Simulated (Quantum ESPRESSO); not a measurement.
**TaRu: Wannier functions under several settings**

```
Ta Ru
1.0
     1.65412   -2.34161    0.00000
     1.65412    2.34161    0.00000
     0.00000    0.00000    4.16242
Ta Ru
1 1
Direct
  0.50000 0.50000 0.50000
  0.00000 0.00000 0.00000
```

The cell comes from a database or a generator and needn't be the stable form of this composition.

All runs used Quantum ESPRESSO 7.5; potentials GBRV 1.5 PBEsol; k mesh 8 × 8 × 6; given cell; no spin polarisation; cutoff 762 eV; occupations fermi-dirac, width 0.05 eV.

```tsv
level	start	Wannier mesh	spread a function (Å²)	RMS miss of the bands (meV)
PBEsol	atomic projections with disentanglement	6 × 6 × 4	?	?
PBEsol	atomic projections with disentanglement, not minimised	6 × 6 × 4	1.73	15
PBEsol	SCDM with an erfc weight	6 × 6 × 4	2.85	175
```

Question: What stands in the row left open?

Answer: Spread a function 1.24 Å²; RMS miss of the bands 13 meV.

Time and hardware: 3 timed runs behind this (inputs of 2 atoms) needed 3.9 to 5 min of wall time each, on one thread of Arm Neoverse V2. The hosts were shared with other jobs, which can slow a run.
